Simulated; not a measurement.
SiO2:

```
Si O
1.0
     4.91497    0.00000    0.00000
    -2.45748    4.25649    0.00000
     0.00000    0.00000    5.43130
Si O
3 6
Direct
  0.46891 0.00000 0.33333
  0.00000 0.46891 0.66667
  0.53109 0.53109 0.00000
  0.85583 0.58661 0.88178
  0.73078 0.14417 0.54844
  0.41339 0.26922 0.21511
  0.14417 0.73078 0.45156
  0.58661 0.85583 0.11822
  0.26922 0.41339 0.78489
```

The cell comes from a database or a generator and needn't be the stable form of this composition.

Base run:

```yaml
Program: an electronic-structure code
Functional: LDA
Potentials_or_basis: built-in PAW
Cutoff: "420 eV (not typed: the program's choice for these potentials)"
k_mesh: 6 × 6 × 5
Occupations: fermi-dirac, width 0.05 eV
Spin: no spin polarisation
```

Its results: band gap on the k mesh 5.71 eV, indirect (least direct gap 6.02 eV); pressure -2.0 GPa; largest force 0.060 eV/Å.

Q: The run is repeated on the same cell with these changes: functional from LDA to r2SCAN; cutoff from 420 eV (not typed: the program's choice for these potentials) to 500 eV (not typed: the program's choice for these potentials). What comes out?

A: Band gap on the k mesh 6.60 eV, indirect (least direct gap 6.90 eV); pressure 0.0 GPa; largest force 0.018 eV/Å.

r2SCAN gives the wider gap, since meta-GGAs in the generalised Kohn-Sham scheme recover part of the derivative discontinuity.

Caveats: the PAW data sets come from PBE, with cores solved anew for the run's functional, which leaves a small shift of forces and pressure.

Wall-clock times with 9 atoms in the input: LDA band structure, 18 s; r2SCAN band structure, 25 s. They ran on 4 threads of Arm Neoverse V1. Launch command: `dft run input.yaml --threads 4 --pin off --max-ram 11264MiB --backend cpu --events-out ev --progress --plain --runs-dir out`. Each time covers all that its run computed. The hosts were shared, and the program was a development build.
